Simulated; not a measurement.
**MgS with iodine replacing S: Gradients around a point defect**

Defect: iodine replacing S, cell charge +1, 54 atoms; a supercell of MgS (rock salt type, Fm-3m) built from a COD entry, with the ions relaxed around the defect (PBE).

```yaml
crystal:
  lattice:
    - [0.00000, 7.80495, 7.80495]
    - [7.80495, 0.00000, 7.80495]
    - [7.80495, 7.80495, 0.00000]
  atoms:
    - { symbol: Mg, position: [0.99971, 0.99971, 0.99971] }
    - { symbol: Mg, position: [0.98456, 0.98456, 0.34877] }
    - { symbol: Mg, position: [0.99971, 0.99971, 0.66754] }
    - { symbol: Mg, position: [0.98456, 0.34877, 0.98456] }
    - { symbol: Mg, position: [0.98456, 0.34877, 0.34877] }
    - { symbol: Mg, position: [0.00184, 0.33150, 0.66667] }
    - { symbol: Mg, position: [0.99971, 0.66754, 0.99971] }
    - { symbol: Mg, position: [0.00184, 0.66667, 0.33150] }
    - { symbol: Mg, position: [0.00184, 0.66667, 0.66667] }
    - { symbol: Mg, position: [0.34877, 0.98456, 0.98456] }
    - { symbol: Mg, position: [0.34877, 0.98456, 0.34877] }
    - { symbol: Mg, position: [0.33150, 0.00184, 0.66667] }
    - { symbol: Mg, position: [0.34877, 0.34877, 0.98456] }
    - { symbol: Mg, position: [0.33362, 0.33362, 0.33362] }
    - { symbol: Mg, position: [0.33362, 0.33362, 0.66579] }
    - { symbol: Mg, position: [0.33150, 0.66667, 0.00184] }
    - { symbol: Mg, position: [0.33362, 0.66579, 0.33362] }
    - { symbol: Mg, position: [0.33150, 0.66667, 0.66667] }
    - { symbol: Mg, position: [0.66754, 0.99971, 0.99971] }
    - { symbol: Mg, position: [0.66667, 0.00184, 0.33150] }
    - { symbol: Mg, position: [0.66667, 0.00184, 0.66667] }
    - { symbol: Mg, position: [0.66667, 0.33150, 0.00184] }
    - { symbol: Mg, position: [0.66579, 0.33362, 0.33362] }
    - { symbol: Mg, position: [0.66667, 0.33150, 0.66667] }
    - { symbol: Mg, position: [0.66667, 0.66667, 0.00184] }
    - { symbol: Mg, position: [0.66667, 0.66667, 0.33150] }
    - { symbol: Mg, position: [0.66667, 0.66667, 0.66667] }
    - { symbol: I, position: [0.16667, 0.16667, 0.16667] }
    - { symbol: S, position: [0.16667, 0.16667, 0.49902] }
    - { symbol: S, position: [0.16667, 0.16667, 0.83431] }
    - { symbol: S, position: [0.16667, 0.49902, 0.16667] }
    - { symbol: S, position: [0.16585, 0.50027, 0.50027] }
    - { symbol: S, position: [0.16667, 0.49902, 0.83431] }
    - { symbol: S, position: [0.16667, 0.83431, 0.16667] }
    - { symbol: S, position: [0.16667, 0.83431, 0.49902] }
    - { symbol: S, position: [0.16749, 0.83306, 0.83306] }
    - { symbol: S, position: [0.49902, 0.16667, 0.16667] }
    - { symbol: S, position: [0.50027, 0.16585, 0.50027] }
    - { symbol: S, position: [0.49902, 0.16667, 0.83431] }
    - { symbol: S, position: [0.50027, 0.50027, 0.16585] }
    - { symbol: S, position: [0.50027, 0.50027, 0.50027] }
    - { symbol: S, position: [0.50403, 0.50403, 0.82931] }
    - { symbol: S, position: [0.49902, 0.83431, 0.16667] }
    - { symbol: S, position: [0.50403, 0.82931, 0.50403] }
    - { symbol: S, position: [0.50403, 0.82931, 0.82931] }
    - { symbol: S, position: [0.83431, 0.16667, 0.16667] }
    - { symbol: S, position: [0.83431, 0.16667, 0.49902] }
    - { symbol: S, position: [0.83306, 0.16749, 0.83306] }
    - { symbol: S, position: [0.83431, 0.49902, 0.16667] }
    - { symbol: S, position: [0.82931, 0.50403, 0.50403] }
    - { symbol: S, position: [0.82931, 0.50403, 0.82931] }
    - { symbol: S, position: [0.83306, 0.83306, 0.16749] }
    - { symbol: S, position: [0.82931, 0.82931, 0.50403] }
    - { symbol: S, position: [0.83306, 0.83306, 0.83306] }
```

Sites (sets of like atoms) are named by element and the number of their first atom in this list.

The defect sits at fractional position (0.1667, 0.1667, 0.1667).

The numbers come from a DFT calculation (PBE, plane waves and PAW, scalar-relativistic, 420 eV cutoff, Γ-centred 2×2×2 k-points, Fermi–Dirac smearing 0.01 eV, cell charge +1).

C_Q = eQV_zz/h, which is 24.18 MHz for Q = 1 b and V_zz = 10²¹ V/m²; η = (V_xx − V_yy)/V_zz.

Moments used: Q(127I) = -688.2 mb; Q(25Mg) = 199.4 mb; Q(33S) = -69.40 mb.

**Question.** What gradients do the nuclei at and around the defect feel?

**Answer.** The run is not spin-polarised.

| site | atoms alike | distance (Å) | V_zz (10²¹ V/m²) | η | C_Q (MHz) |
| --- | --- | --- | --- | --- | --- |
| I | 1 | 0.00 | 0.00 | – | 0 |
| Mg2 | 6 | 2.84 | -0.13 | 0.00 | -0.645 |
| S29 | 12 | 3.67 | 1.09 | 0.20 | -1.82 |
| Mg1 | 8 | 4.51 | -0.007 | 0.00 | -0.035 |
| S42 | 6 | 5.27 | -0.32 | 0.00 | 0.534 |
| Mg6 | 12 | 5.81 | -0.12 | 0.74 | -0.596 |
| S32 | 8 | 6.37 | -0.11 | 0.00 | 0.181 |
| Mg27 | 1 | 7.80 | 0.00 | – | 0 |

In the pure host every site is cubic and has no gradient, so all of these come from the defect and its images; values under about 0.05 can also be noise of the relaxation.

The impurity has 6 Mg at 2.84 Å.

The defect repeats with the cell of 54 atoms, so it feels its images. Mg6, S32 and Mg27 lie about as near to a second image as to the first, so V_zz and η there (zeros too) aren't those beside a lone defect. The relaxation keeps the site symmetry m-3m of the start, so the impurity can't leave its site; a start off the site could end lower. A uniform background compensates the cell's charge. Without spin–orbit coupling the gradients at and beside I can be off by some per cent, at some sites by more.

The relaxation (5 steps) took 4.8 min of wall time (4.8 min of CPU time) and 2 GiB at its peak, on 1 thread of Arm Neoverse V1 (aarch64; 8 cores open to the job, memory cap 3.0 GiB, no GPU), a shared host with a load of 0.4 a core.
